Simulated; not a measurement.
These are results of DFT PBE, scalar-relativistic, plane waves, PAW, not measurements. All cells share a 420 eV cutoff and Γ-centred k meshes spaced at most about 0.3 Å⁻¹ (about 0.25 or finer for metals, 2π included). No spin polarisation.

Each guess is relaxed in cell and atoms at zero pressure, on a coarse mesh first where it starts far from rest and then on a converged one. The steps can't lower the symmetry of the start, but it can rise. Energies are static (0 K, no zero-point motion).

This guess for SnTe isn't its lowest structure:

```
Sn Te
1.0
     3.37844   -3.37844    0.00000
     3.37844    3.37844    0.00000
     0.00000    0.00000    4.77783
Sn Te
2 2
Cartesian
  2.5338 0.0000 2.3889
  4.2230 0.0000 0.0000
  3.3784 2.5338 3.5834
  3.3784 -2.5338 1.1945
```

Question: What does it relax into?

Answer: C222_1 at 27.3 Å³/atom → P6_3/mmc (nickel arsenide type) at 33.6 Å³/atom. Conventional cell: a = 4.444 Å, c = 7.858 Å. Sn has 6 Te at 3.23 Å; Te has 6 Sn at 3.23 Å.

```
Sn Te
1.0
     4.44403    0.00000    0.00000
    -2.22201    3.84864    0.00000
     0.00000    0.00000    7.85780
Sn Te
2 2
Direct
  0.00000 0.00000 0.00000
  0.00000 0.00000 0.50000
  0.33333 0.66667 0.25000
  0.66667 0.33333 0.75000
```

Question: Compare it with the lowest SnTe structure at this level.

Answer: It lies 52 meV/atom above the lowest of the 14 forms computed, a structure that the Crystallography Open Database (COD) lists, of the rock salt type. Space group Fm-3m (No. 225), cubic, a = 6.410 Å. Sn has 6 Te at 3.20 Å; around Te lie 6 Sn at 3.20 Å. That form has 32.9 Å³/atom and a gap of 0.05 eV on its mesh; the guess's end has none. Counting Te atoms around Sn (those within 1.25 times the shortest such distance or 1.15 times the sum of covalent radii), the guess's end and the lowest form both have Sn 6. Shaken at random and relaxed again, the guess's end falls into a cell with space group P6_3mc (No. 186), 8 meV/atom lower, so it is a saddle point or a shallow minimum.

Spin–orbit coupling, which can matter for Te, is left out. The zero gap of P6_3/mmc may come from the functional, which often closes small gaps. Some candidate types were left out of the draw beforehand, so a known form may be missing.
